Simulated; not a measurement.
Computed with DFT PBE, scalar-relativistic, plane waves, PAW. Settings: cutoff 420 eV, Γ-centred meshes spaced at most about 0.3 Å⁻¹, and about 0.25 Å⁻¹ or finer for metals (2π included), Gaussian smearing. No spin polarisation in the final relaxations.

Temperature and zero-point effects are left out.

Two relaxed structures of BW2:

1.

```xyz
6
Lattice="3.1649 0.0000 0.0000 0.0000 3.1649 0.0000 0.0000 0.0000 7.8579" Properties=species:S:1:pos:R:3 pbc="T T T"
B     0.0000    1.5824    6.8043
B     1.5824    0.0000    1.0536
W     0.0000    1.5824    4.6295
W     1.5824    0.0000    3.2284
W     0.0000    1.5824    1.1207
W     1.5824    0.0000    6.7372
```

2.

```xyz
6
Lattice="-2.6237 2.7276 3.2852 2.6237 -2.7276 3.2852 2.6237 2.7276 -3.2852" Properties=species:S:1:pos:R:3 pbc="T T T"
B     4.3354    0.0000    0.0000
B     0.9120    0.0000    0.0000
W     1.3119    1.3638   -1.6426
W    -1.3119    1.3638    1.6426
W     1.3119   -1.3638    1.6426
W     1.3119    1.3638    1.6426
```

**Question.** Which form is favoured at zero pressure, and by what margin per atom?

**Answer.** Cell 1 is lower, by 1.28 eV/atom. Cell 1 has space group P4/nmm (No. 129), 13.1 Å³/atom and no gap on its mesh; cell 2 has space group Immm (No. 71), 15.7 Å³/atom and no gap. Counting B atoms around W (those within 1.25 times the shortest such distance or 1.15 times the sum of covalent radii; a slash parts the counts of unlike sites), cell 1 has W 1/5 and cell 2 has W 2. Cell 2 holds B–B pairs (shortest 1.82 Å); in cell 1 the shortest B–B distance is 3.07 Å. The denser one is the lower, and pressure would at first widen the difference. In cell 1, B has 6 W at 2.17–2.24 Å; around W on its first site lie 1 B at 2.17 Å, 4 W at 2.64 Å, 8 W at 3.07–3.16 Å and 1 W at 3.51 Å; W on its second site has 5 B at 2.17–2.24 Å, 12 W at 3.07–3.17 Å and 1 W at 3.51 Å. In cell 2, B has 1 B at 1.82 Å and 4 W at 2.17 Å; W has 2 B at 2.17 Å, 4 W at 2.62–2.73 Å, 2 B at 3.08 Å and 2 W at 3.29 Å. Both come from invented guesses. A third cell relaxed alike, in I4/mcm (a cell as deposited in COD), lies 243 meV/atom below the lower of the two.

Spin–orbit coupling, which can matter for W, is left out. Cells relaxed within their symmetry can be saddle points.

Time and hardware: 3 of the runs behind this (PBE cell relaxation; inputs of 6 atoms) needed 3.2 to 7.7 min of wall time each, on one thread of Intel Xeon at 2.5 GHz (Skylake/Cascade Lake). Launch command: `dft run input.yaml --threads 1 --pin off --max-ram 2560MiB --backend cpu --events-out ev --progress --plain --runs-dir out`. The hosts were shared, and the program was a development build.
